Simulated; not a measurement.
# TiAl₃: competing structures

These are results of an electronic-structure code, DFT PBE, scalar-relativistic, plane waves, PAW, not measurements. Settings: cutoff 420 eV, Γ-centred meshes no coarser than 0.19 Å⁻¹ for metals and 0.3 Å⁻¹ for insulators (2π included), Gaussian smearing.

Temperature and zero-point effects are left out. Larger cells and other orderings weren't all tried, so the list isn't exhaustive. For metals, differences of a few meV/atom aren't resolved. No run is spin-polarised.

```csv
#,started from,space group,atoms,V (Å³/atom),ΔE (meV/atom),gap on mesh (eV)
1,sites of a reported ZrAl3 cell,I4/mmm (No. 139),8,15.8,0,0.00
2,database cell,I4/mmm (No. 139),4,15.9,5,0.00
3,database cell,Pm-3m (No. 221),4,15.8,33,0.00
4,"sites of a reported TmCd3 cell, changed",P6_3/mmc (No. 194),8,15.9,85,0.00
5,database cell,Pmm2 (No. 25),4,16.3,162,0.00
```

The first two are tied within the noise. The first: Space group I4/mmm (No. 139), tetragonal, a = 3.899 Å, c = 16.668 Å. Around Ti lie 12 Al at 2.76–2.93 Å; around Al on Wyckoff site c (2 atoms of the primitive cell) lie 8 Al at 2.76–2.85 Å and 4 Ti at 2.78 Å; Al on Wyckoff site d (2 atoms of the primitive cell) has 8 Al at 2.76–2.86 Å and 4 Ti at 2.93 Å; around Al on Wyckoff site e (2 atoms of the primitive cell) lie 4 Ti at 2.76 Å and 8 Al at 2.85–2.86 Å. Its energy against the elements is -0.40 eV/atom. Energies over the elements count from the lowest elemental structures computed at the same level, with no empirical corrections.

```cif
data_structure
_symmetry_space_group_name_H-M 'I4/mmm'
_symmetry_Int_Tables_number 139
_cell_length_a 3.8986
_cell_length_b 3.8986
_cell_length_c 16.6677
_cell_angle_alpha 90.000
_cell_angle_beta 90.000
_cell_angle_gamma 90.000
_cell_volume 253.34
loop_
_atom_site_label
_atom_site_type_symbol
_atom_site_symmetry_multiplicity
_atom_site_Wyckoff_symbol
_atom_site_fract_x
_atom_site_fract_y
_atom_site_fract_z
_atom_site_occupancy
Ti1 Ti 4 e 0.00000 0.00000 0.11913 1
Al1 Al 4 c 0.00000 0.50000 0.00000 1
Al2 Al 4 d 0.00000 0.50000 0.25000 1
Al3 Al 4 e 0.00000 0.00000 0.37518 1
```

The second: Space group I4/mmm (No. 139), tetragonal, a = 3.845 Å, c = 8.622 Å. Ti is coordinated by 4 Al at 2.72 Å and 8 Al at 2.89 Å; around Al on Wyckoff site b (1 atom of the primitive cell) lie 4 Ti at 2.72 Å and 8 Al at 2.89 Å; Al on Wyckoff site d (2 atoms of the primitive cell) is coordinated by 4 Al at 2.72 Å, 4 Al at 2.89 Å and 4 Ti at 2.89 Å.

Timing: 13 of the runs behind this needed 1.9 s to 3.3 min of wall time each (median 26 s), on 1 to 4 threads of various Arm Neoverse and Intel Xeon processors (where recorded). Launch command of the longest: `dft run input.yaml --threads 1 --pin off --max-ram 2560MiB --backend cpu --events-out ev --progress --plain --runs-dir out`. Some hosts were shared, and the program was a development build.
